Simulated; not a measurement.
## Zone-centre phonons of InGaAs2: input and output

Computed with DFT PBE, scalar-relativistic, plane waves, PAW.

Launched with:
```bash
dft run input.yaml --threads 2 --pin off --max-ram 7168MiB --backend cpu --events-out ev --progress --plain --runs-dir out
```

Input (bare energies are in eV):
```yaml
crystal:
  lattice:
    - [2.1105535043, 1.2185286339, 6.9131021005]
    - [-2.1105535043, 1.2185286339, 6.9131021005]
    - [0.0, -2.4370572677, 6.9131021005]
  atoms:
    - { symbol: In, position: [0.6244534089, 0.6244534089, 0.6244534089] }
    - { symbol: Ga, position: [0.1249424748, 0.1249424748, 0.1249424748] }
    - { symbol: As, position: [0.0051612115, 0.0051612115, 0.0051612115] }
    - { symbol: As, position: [0.4954439048, 0.4954439048, 0.4954439048] }
basis:
  ecutwfc: 420
kpoints:
  mp_grid: { grid: [12, 12, 12] }
hamiltonian:
  xc: pbe
scf:
  occupations: { method: fermi_dirac, width: 0.15 }
output:
  eigenvalues: true
phonons:
  method: dfpt
  eigenvectors: true
```

The end of the output:
```
--- Phonons (Γ-DFPT): 8 representative perturbations + reference, on 476 of 1728 k-points (Σ response iterations 27) ---
  k mesh reduced under 2 symmetry operations, with k and −k counted as one. Each operation leaves every solved perturbation unchanged. A smaller set is not used because it would not reduce the number of displacements ...
  ASR residual: 8.908e-5 → 0.000e0 eV/Å²; symmetrization residual: 8.197e-5 eV/Å²
  ASR residual per site (eV/Å²): 5.07e-5 3.64e-5 7.32e-5 8.91e-5
  Γ frequencies (cm⁻¹): 0.00 0.00 0.00 49.23 49.23 165.14 198.12 213.53 213.53 218.88 218.88 233.00
  non-analytic LO–TO correction: not included (Born effective charges unavailable; polar crystals: no LO–TO splitting at Γ)
```

It took 9.5 min on 2 threads of AMD EPYC 9R45 96-Core Processor (Zen 5), on a shared host, peak memory 5 GiB.

Without a gap, frequencies and elastic constants depend on the k mesh and the smearing, soft modes and shear constants most.

The bands only touch here, so at this level the crystal is a zero-gap semiconductor or semimetal, not an ordinary metal; spin–orbit coupling, left out, can open or move such a gap.